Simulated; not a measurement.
# TiZn (Pm-3m): notebook

Runs on TiZn. Level: LDA. Tasks: relaxation of cell and atoms.

Program: an electronic-structure code. These are calculated values, not measurements. Logs are shortened: lines on timing, memory, paths and dates and some standing lists are left out, and cuts for length are marked.

## (1) The crystal as given

The structure is cubic, space group Pm-3m (No. 221). Conventional cell: a = 3.124 Å, b = 3.124 Å, c = 3.124 Å, α = 90.00°, β = 90.00°, γ = 90.00°. Zn (site symmetry m-3m) has 8 Ti at 2.71 Å as nearest neighbours. Around Ti (site symmetry m-3m) lie 8 Zn at 2.71 Å.

The cell comes from a database or a generator and needn't be the stable form of this composition.

## (2) Relaxation of cell and atoms, LDA, target pressure 5 GPa, at which the enthalpy is minimised

The input, input.yaml:

```yaml
crystal:
  lattice:
    - [3.12374757, 0.0, 0.0]
    - [0.0, 3.12374757, 0.0]
    - [0.0, 0.0, 3.12374757]
  atoms:
    - { symbol: Zn, position: [0.0, 0.0, 0.0] }
    - { symbol: Ti, position: [0.5, 0.5, 0.5] }
kpoints:
  mp_grid: { grid: [9, 9, 9] }
scf:
  occupations: { method: fermi_dirac, width: 0.05 }
hamiltonian:
  xc: lda
  pseudopotentials: { kind: all_electron, lapw: { basis_error: 0.001 } }
output:
  forces: true
  stress: true
relax:
  f_tol: 0.01
  max_steps: 60
  cell: { p_target: 5.0 }
```

Potentials or basis: all-electron LAPW, scalar-relativistic.

Started as:

```bash
$ dft run input.yaml --threads 1 --pin off --max-ram 3072MiB --backend cpu --events-out ev --progress --plain --runs-dir out
```

Standard output:

```text
Warning: RAYON_NUM_THREADS=1 ignored (pool sized by the plan → 1); use --threads N
The last accepted step is kept in <dir> (removed where the run ends without a failure and the disk answers)
LAPW: plane waves up to 8.413 Å⁻¹, error target 1.0e-3 eV per atom; small_component_spin mean_spin; Ti in spheres of 1.300 Å, 12 of its electrons in bands, Dirac shells []; Zn in spheres of 1.324 Å, 20 of its electrons in bands, Dirac shells [] (how accurate: hamiltonian.pseudopotentials.lapw.basis_error, Limitations)
Engine: dft, aarch64-unknown-linux-gnu
Pseudopotentials: kind: all_electron
Pseudopotential: Zn, LAPW, valence charge 20, lapw/all_electron/scalar/gaussian/Zn, Koelling and Harmon's equation, gaussian nucleus
Pseudopotential: Ti, LAPW, valence charge 12, lapw/all_electron/scalar/gaussian/Ti, Koelling and Harmon's equation, gaussian nucleus
Functional definition: SPW92
  exchange = slater_x
  correlation = pw_c
Crystal: 2 atoms, lattice volume = 30.481 Å³
Basis set: ecut = 269.68344310066396 eV, 305 PW (Γ), exchange–correlation at level 2
Bands: 20, of which v1, the nominal top of the filled ones, is band 16 counted from 1 (15 counted from 0)
Symmetry: 48 space group operations
Space group: Pm-3m (ITA 221), of the structure as read, at distance tolerance 3.1e-5 Å
k-points: 35 of 729
Non-local potential: Zn, projectors of the file, none
Non-local potential: Ti, projectors of the file, none
Initial density: superposition of atomic densities (chi_scale 0.1, normalization cell, long waves kept (reshape's long-wave potential 0.00 eV rms))
Initial wavefunctions: plane waves of lowest kinetic energy (no species holds an atomic orbital)
Functional: x = slater, c = lda
iter 1 solved again at ethr=5.01e-4 eV; its pass at ethr=1.00e-1 eV (dr2=1.60e-1 eV) is discarded
SCF iter   1: F=—  HF=-71985.391575 eV  |F-HF|=—  |Δ(HF+E_count)|=         —  Δρ=2.48e-2  dr2=1.61e-1  ethr=5.01e-4  ⟨swp⟩=2.5  Hψ=4611  notcnv=0
preconditioner: auto → none  [insulator: Δε(μ)=0.266 eV  Ē_g=6.391 eV  σ=0.050 eV  W_gap=0.87  n_scr=6 (ndim 8)  ℏωp=26.9 eV  f_vac=0.000  D(μ)=0.31/eV (n_scr^D=0)  ε∞_Penn≈18.7]
SCF iter   2: F=—  HF=-71985.338745 eV  |F-HF|=—  |Δ(HF+E_count)|=   5.28e-2  Δρ=1.28e-2  dr2=9.16e-2  ethr=5.01e-4  ⟨swp⟩=3.0  Hψ=2410  notcnv=0
SCF iter   3: F=—  HF=-71984.865859 eV  |F-HF|=—  |Δ(HF+E_count)|=   4.73e-1  Δρ=5.53e-3  dr2=9.78e-3  ethr=2.86e-4  ⟨swp⟩=3.0  Hψ=2324  notcnv=0
SCF iter   4: F=—  HF=-71984.857274 eV  |F-HF|=—  |Δ(HF+E_count)|=   8.59e-3  Δρ=3.56e-3  dr2=4.13e-3  ethr=3.06e-5  ⟨swp⟩=2.5  Hψ=2147  notcnv=0
iter 5 solved again at ethr=3.10e-7 eV; its pass at ethr=1.29e-5 eV (dr2=9.90e-5 eV) is discarded
SCF iter   5: F=—  HF=-71984.854727 eV  |F-HF|=—  |Δ(HF+E_count)|=   2.55e-3  Δρ=7.03e-4  dr2=9.91e-5  ethr=3.10e-7  ⟨swp⟩=2.0  Hψ=3473  notcnv=0
SCF iter   6: F=—  HF=-71984.854642 eV  |F-HF|=—  |Δ(HF+E_count)|=   8.53e-5  Δρ=3.28e-4  dr2=6.09e-5  ethr=3.10e-7  ⟨swp⟩=3.0  Hψ=2232  notcnv=0
SCF iter   7: F=—  HF=-71984.854555 eV  |F-HF|=—  |Δ(HF+E_count)|=   8.73e-5  Δρ=9.54e-5  dr2=5.14e-6  ethr=1.90e-7  ⟨swp⟩=2.0  Hψ=2047  notcnv=0
SCF iter   8: F=—  HF=-71984.854547 eV  |F-HF|=—  |Δ(HF+E_count)|=   8.26e-6  Δρ=1.31e-5  dr2=9.65e-8  ethr=1.61e-8  ⟨swp⟩=2.0  Hψ=2048  notcnv=0
SCF iter   9: F=-71984.854546 eV  HF=-71984.854546 eV  |F-HF|=4.37e-9  |Δ(HF+E_count)|=   1.67e-7  Δρ=9.95e-7  dr2=5.37e-10  ethr=3.01e-10  ⟨swp⟩=2.5  Hψ=2066  notcnv=0
SCF 1 converged in 9 iterations: F = -71984.854546 eV  dr2 = 5.37e-10
relax step   1: F+E_penalty+E_count = -71984.85454636 eV  Δ(F+E_penalty+E_count) = +0.000e0 eV  max|allowed force component| = 2.202e-30 eV/Å  Δτ_max = 0.0000 Å  P = -7.216 GPa  Ω = 30.481 Å³  (9 SCF iters, accepted)
Crystal: 2 atoms, lattice volume = 26.749 Å³
Basis set: ecut = 294.21480114612075 eV, 305 PW (Γ), exchange–correlation at level 2
Initial density: handed on by an earlier stage of this run
Initial wavefunctions: those handed on with the density
iter 1 solved again at ethr=1.37e-5 eV; its pass at ethr=1.00e-1 eV (dr2=4.39e-3 eV) is discarded
SCF iter   1: F=—  HF=-71984.832776 eV  |F-HF|=—  |Δ(HF+E_count)|=         —  Δρ=2.96e-3  dr2=4.02e-3  ethr=1.37e-5  ⟨swp⟩=3.6  Hψ=3841  notcnv=0
preconditioner: auto → none  [insulator: Δε(μ)=0.317 eV  Ē_g=15.215 eV  σ=0.050 eV  W_gap=0.91  n_scr=6 (ndim 8)  ℏωp=33.7 eV  f_vac=0.000  D(μ)=0.20/eV (n_scr^D=0)  ε∞_Penn≈5.9]
SCF iter   2: F=—  HF=-71984.834483 eV  |F-HF|=—  |Δ(HF+E_count)|=   1.71e-3  Δρ=3.20e-3  dr2=4.86e-3  ethr=1.26e-5  ⟨swp⟩=3.0  Hψ=2368  notcnv=0
iter 3 solved again at ethr=2.68e-7 eV; its pass at ethr=1.26e-5 eV (dr2=8.57e-5 eV) is discarded
SCF iter   3: F=—  HF=-71984.828456 eV  |F-HF|=—  |Δ(HF+E_count)|=   6.03e-3  Δρ=4.54e-4  dr2=8.54e-5  ethr=2.68e-7  ⟨swp⟩=2.0  Hψ=3453  notcnv=0
SCF iter   4: F=—  HF=-71984.828284 eV  |F-HF|=—  |Δ(HF+E_count)|=   1.72e-4  Δρ=4.42e-5  dr2=5.12e-7  ethr=2.67e-7  ⟨swp⟩=2.6  Hψ=2060  notcnv=0
SCF iter   5: F=—  HF=-71984.828283 eV  |F-HF|=—  |Δ(HF+E_count)|=   5.29e-7  Δρ=2.35e-5  dr2=2.36e-7  ethr=1.60e-9  ⟨swp⟩=3.0  Hψ=2128  notcnv=0
SCF iter   6: F=-71984.828283 eV  HF=-71984.828283 eV  |F-HF|=4.80e-8  |Δ(HF+E_count)|=   3.61e-7  Δρ=6.05e-6  dr2=1.00e-8  ethr=7.38e-10  ⟨swp⟩=2.6  Hψ=2061  notcnv=0
SCF 2 converged in 6 iterations: F = -71984.828283 eV  dr2 = 1.00e-8
relax step   2: F+E_penalty+E_count = -71984.82828256 eV  Δ(F+E_penalty+E_count) = +2.626e-2 eV  max|allowed force component| = 1.118e-30 eV/Å  Δτ_max = 0.0000 Å  P = +11.659 GPa  Ω = 26.749 Å³  (6 SCF iters, accepted)
Crystal: 2 atoms, lattice volume = 27.957 Å³
Basis set: ecut = 285.68234833642646 eV, 305 PW (Γ), exchange–correlation at level 2
iter 1 solved again at ethr=1.93e-6 eV; its pass at ethr=1.00e-1 eV (dr2=6.17e-4 eV) is discarded
SCF iter   1: F=—  HF=-71984.886973 eV  |F-HF|=—  |Δ(HF+E_count)|=         —  Δρ=1.06e-3  dr2=5.58e-4  ethr=1.93e-6  ⟨swp⟩=3.9  Hψ=3845  notcnv=0
preconditioner: auto → none  [insulator: Δε(μ)=0.279 eV  Ē_g=15.174 eV  σ=0.050 eV  W_gap=0.88  n_scr=6 (ndim 8)  ℏωp=32.9 eV  f_vac=0.000  D(μ)=0.24/eV (n_scr^D=0)  ε∞_Penn≈5.7]
SCF iter   2: F=—  HF=-71984.887178 eV  |F-HF|=—  |Δ(HF+E_count)|=   2.05e-4  Δρ=1.16e-3  dr2=6.81e-4  ethr=1.74e-6  ⟨swp⟩=3.0  Hψ=2234  notcnv=0
iter 3 solved again at ethr=4.01e-8 eV; its pass at ethr=1.74e-6 eV (dr2=1.28e-5 eV) is discarded
SCF iter   3: F=—  HF=-71984.886437 eV  |F-HF|=—  |Δ(HF+E_count)|=   7.41e-4  Δρ=1.72e-4  dr2=1.28e-5  ethr=4.01e-8  ⟨swp⟩=2.0  Hψ=3453  notcnv=0
SCF iter   4: F=—  HF=-71984.886416 eV  |F-HF|=—  |Δ(HF+E_count)|=   2.04e-5  Δρ=1.78e-5  dr2=5.03e-8  ethr=3.99e-8  ⟨swp⟩=2.6  Hψ=2063  notcnv=0
SCF iter   5: F=-71984.886416 eV  HF=-71984.886416 eV  |F-HF|=6.20e-8  |Δ(HF+E_count)|=   6.08e-7  Δρ=1.10e-5  dr2=5.53e-8  ethr=1.57e-10  ⟨swp⟩=3.0  Hψ=2312  notcnv=0
SCF 3 converged in 5 iterations: F = -71984.886416 eV  dr2 = 5.53e-8
relax step   3: F+E_penalty+E_count = -71984.88641554 eV  Δ(F+E_penalty+E_count) = -5.813e-2 eV  max|allowed force component| = 5.259e-31 eV/Å  Δτ_max = 0.0000 Å  P = +4.058 GPa  Ω = 27.957 Å³  (5 SCF iters, accepted)
Crystal: 2 atoms, lattice volume = 27.801 Å³
Basis set: ecut = 286.7461338245972 eV, 305 PW (Γ), exchange–correlation at level 2
iter 1 solved again at ethr=8.83e-8 eV; its pass at ethr=1.00e-1 eV (dr2=2.83e-5 eV) is discarded
SCF iter   1: F=—  HF=-71984.882060 eV  |F-HF|=—  |Δ(HF+E_count)|=         —  Δρ=1.37e-4  dr2=9.37e-6  ethr=8.83e-8  ⟨swp⟩=4.1  Hψ=3792  notcnv=0
preconditioner: auto → none  [insulator: Δε(μ)=0.290 eV  Ē_g=15.157 eV  σ=0.050 eV  W_gap=0.89  n_scr=6 (ndim 8)  ℏωp=33.0 eV  f_vac=0.000  D(μ)=0.24/eV (n_scr^D=0)  ε∞_Penn≈5.7]
SCF iter   2: F=—  HF=-71984.882063 eV  |F-HF|=—  |Δ(HF+E_count)|=   3.22e-6  Δρ=1.43e-4  dr2=1.03e-5  ethr=2.93e-8  ⟨swp⟩=3.0  Hψ=2225  notcnv=0
iter 3 solved again at ethr=5.44e-11 eV; its pass at ethr=2.93e-8 eV (dr2=1.74e-8 eV) is discarded
SCF iter   3: F=—  HF=-71984.882051 eV  |F-HF|=—  |Δ(HF+E_count)|=   1.20e-5  Δρ=8.28e-6  dr2=1.77e-8  ethr=5.44e-11  ⟨swp⟩=3.0  Hψ=3617  notcnv=0
SCF iter   4: F=-71984.882051 eV  HF=-71984.882051 eV  |F-HF|=2.76e-8  |Δ(HF+E_count)|=   5.65e-8  Δρ=2.22e-6  dr2=1.39e-9  ethr=5.44e-11  ⟨swp⟩=3.0  Hψ=2202  notcnv=0
SCF 4 converged in 4 iterations: F = -71984.882051 eV  dr2 = 1.39e-9
relax step   4: F+E_penalty+E_count = -71984.88205133 eV  Δ(F+E_penalty+E_count) = +4.364e-3 eV  max|allowed force component| = 2.712e-31 eV/Å  Δτ_max = 0.0000 Å  P = +4.943 GPa  Ω = 27.801 Å³  (4 SCF iters, accepted)
Crystal: 2 atoms, lattice volume = 27.791 Å³
Basis set: ecut = 286.81258328582965 eV, 305 PW (Γ), exchange–correlation at level 2
iter 1 solved again at ethr=3.66e-10 eV; its pass at ethr=1.00e-1 eV (dr2=1.17e-7 eV) is discarded
SCF iter   1: F=—  HF=-71984.881752 eV  |F-HF|=—  |Δ(HF+E_count)|=         —  Δρ=9.62e-6  dr2=4.39e-8  ethr=3.66e-10  ⟨swp⟩=4.1  Hψ=3804  notcnv=0
preconditioner: auto → none  [insulator: Δε(μ)=0.290 eV  Ē_g=15.162 eV  σ=0.050 eV  W_gap=0.89  n_scr=6 (ndim 8)  ℏωp=33.0 eV  f_vac=0.000  D(μ)=0.23/eV (n_scr^D=0)  ε∞_Penn≈5.7]
SCF iter   2: F=—  HF=-71984.881752 eV  |F-HF|=—  |Δ(HF+E_count)|=  2.91e-10  Δρ=9.78e-6  dr2=4.74e-8  ethr=1.37e-10  ⟨swp⟩=3.0  Hψ=2141  notcnv=0
iter 3 solved again at ethr=1.00e-12 eV; its pass at ethr=1.37e-10 eV (dr2=1.56e-10 eV) is discarded
SCF iter   3: F=-71984.881752 eV  HF=-71984.881752 eV  |F-HF|=2.75e-9  |Δ(HF+E_count)|=   3.82e-8  Δρ=9.01e-7  dr2=1.57e-10  ethr=1.04e-12 (applied; sched 1.00e-12)  ⟨swp⟩=2.3  Hψ=3478  notcnv=0
SCF 5 converged in 3 iterations: F = -71984.881752 eV  dr2 = 1.57e-10
relax step   5: F+E_penalty+E_count = -71984.88175160 eV  Δ(F+E_penalty+E_count) = +2.997e-4 eV  max|allowed force component| = 3.287e-31 eV/Å  Δτ_max = 0.0000 Å  P = +4.999 GPa  Ω = 27.791 Å³  (3 SCF iters, accepted)
iter 1 solved again at ethr=1.00e-12 eV; its pass at ethr=1.00e-1 eV (dr2=1.57e-10 eV) is discarded
SCF iter   1: F=—  HF=-71984.881752 eV  |F-HF|=—  |Δ(HF+E_count)|=         —  Δρ=9.01e-7  dr2=1.57e-10  ethr=1.19e-12 (applied; sched 1.00e-12)  ⟨swp⟩=3.2  Hψ=3318  notcnv=0
SCF iter   2: F=-71984.881752 eV  HF=-71984.881752 eV  |F-HF|=2.97e-9  |Δ(HF+E_count)|=  3.20e-10  Δρ=8.84e-7  dr2=3.95e-10  ethr=1.65e-12 (applied; sched 1.00e-12)  ⟨swp⟩=3.0  Hψ=2284  notcnv=0
SCF 6 converged in 2 iterations: F = -71984.881752 eV  dr2 = 3.95e-10
relax step   6: F+E_penalty+E_count = -71984.88175194 eV  Δ(F+E_penalty+E_count) = -3.430e-7 eV  max|allowed force component| = 2.301e-31 eV/Å  Δτ_max = 0.0000 Å  P = +4.999 GPa  Ω = 27.791 Å³  stress off target by 9.07e-4 GPa  SCF on the basis re-selected at this cell (its energy is not comparable with the rows above)  (2 SCF iters)
basis re-selected at this cell: Δ(F+E_penalty+E_count) = -3.430e-7 eV, ΔP = +0.000 GPa vs the last step (what re-selecting the basis moved, after the strain that the cell walked since its last selection, with what the two solves' SCF thresholds leave and, on support functions, any second-order correction that the steps lacked; it is no measure of the basis error at this ecutwfc). This SCF's stress stands 9.07e-4 GPa from its target on what of the cell is left free (relax.cell.stress_tol is 5.00e-2 GPa) and its largest allowed force component is 2.30e-31 eV/Å (relax.f_tol is 1.00e-2 eV/Å): within both
SCF converged after 2 iterations
Free energy (F): -71984.881752 eV
Harris-Foulkes:  -71984.881752 eV  (|F-HF|=2.97e-9)
Internal energy: -71984.878935 eV  (E = F + TS)
E sigma→0 (E₀):  -71984.880343 eV
Entropy (-TS):   -0.002817 eV (-1.408 meV/atom)
Fermi energy:    16.048678 eV
--- Per-component energies (eV) ---
  E_band       = -615.179136
  E_kinetic    = 73076.974979
  E_xc         = -2975.745252
  E_electrostatic = -142086.108662  (all electrons and nuclei)
  E_smearing   = -0.002817  (= −TS)
  E_closure    = 0.000000  (closes the sum)
  E_atoms      = -71975.042012  (free atoms, spherical and without spin; not in F)
  Σ components = -71984.881752   (vs F -71984.881752, Δ=0.00e0)
  Basis errors (estimates in eV, not in F): energy 2.6e-4 per atom: plane waves 2.1e-4 (1.2e-4 summed), levels above the bands 1.5e-30, relativity 4.4e-9, radial functions 4.2e-5, core shells 1.3e-6; eigenvalues (radial functions only) 1.1e-6; not estimated: angular momenta, meshes, grids; target (lapw.basis_error) 1.0e-3; muffin-tin radii Ti 1.261 Å, Zn 1.284 Å
--- Forces (eV/Å), atoms counted from 1 ---
  atom   1  Zn    -0.00000000     0.00000000     0.00000000
  atom   2  Ti    -0.00000000     0.00000000     0.00000000
  max |Σ_I F_I| component: 1.12e-30 eV/Å
--- Stress (GPa, compression-positive) ---
        4.999093      -0.000000       0.000000
       -0.000000       4.999093      -0.000000
        0.000000      -0.000000       4.999093
  P = ⅓ Tr σ = 4.9991 GPa (49.991 kbar)
--- Relaxed structure (5 steps of the walk, 5 accepted, 1 SCFs on fresh bases) ---
  F+E_penalty+E_count = -71984.88175194 eV   max|allowed force component| = 2.301e-31 eV/Å   (the final SCF, on the basis selected at the relaxed cell)
  cell:  # Å, volume = 27.7915 Å³
    - [3.0290327771110332, -1.0271626370065259e-33, 1.924926855874534e-33]
    - [1.2739224111311409e-34, 3.0290327771110332, 0.0]
    - [-1.0030885127016851e-36, 0.0, 3.0290327771110332]
  atoms:
    - { symbol: Zn, position: [-7.398536154010329e-34, 1.274192337635106e-33, 1.6441191453356215e-34] }
    - { symbol: Ti, position: [0.49999999999999994, 0.49999999999999994, 0.49999999999999994] }
```

It took 28 s on 1 thread of Arm Neoverse V1, shared host; peak memory 0.3 GiB.

Results:

| Quantity | Value |
| --- | --- |
| Free energy | -71984.8818 eV |
| Relaxed volume | 13.90 Å³/atom |
| Relaxed cell | a = 3.029 Å, b = 3.029 Å, c = 3.029 Å, α = 90.00°, β = 90.00°, γ = 90.00° |
| Space group after relaxing (to 0.05 Å) | Pm-3m (No. 221) |
| Energy change on relaxing (the enthalpy is what falls) | -13.6 meV/atom |
| Ionic steps | 6 |
| Pressure after relaxing | 5.0 GPa |

Step by step:
| step | energy change (eV) | largest force (eV/Å) | volume (Å³) |
| --- | --- | --- | --- |
| 1 | 0.0000 | 0.0000 | 30.48 |
| 2 | 0.0263 | 0.0000 | 26.75 |
| 3 | -0.0319 | 0.0000 | 27.96 |
| 4 | -0.0275 | 0.0000 | 27.80 |
| 5 | -0.0272 | 0.0000 | 27.79 |
| 6 | -0.0272 | 0.0000 | 27.79 |

Final structure:
```cif
data_structure
_symmetry_space_group_name_H-M 'P 1'
_symmetry_Int_Tables_number 1
_cell_length_a 3.0290
_cell_length_b 3.0290
_cell_length_c 3.0290
_cell_angle_alpha 90.000
_cell_angle_beta 90.000
_cell_angle_gamma 90.000
_cell_volume 27.79
loop_
_atom_site_label
_atom_site_type_symbol
_atom_site_fract_x
_atom_site_fract_y
_atom_site_fract_z
_atom_site_occupancy
Zn1 Zn 0.00000 0.00000 0.00000 1
Ti1 Ti 0.50000 0.50000 0.50000 1
```

(Continued in part 2 of 2.)
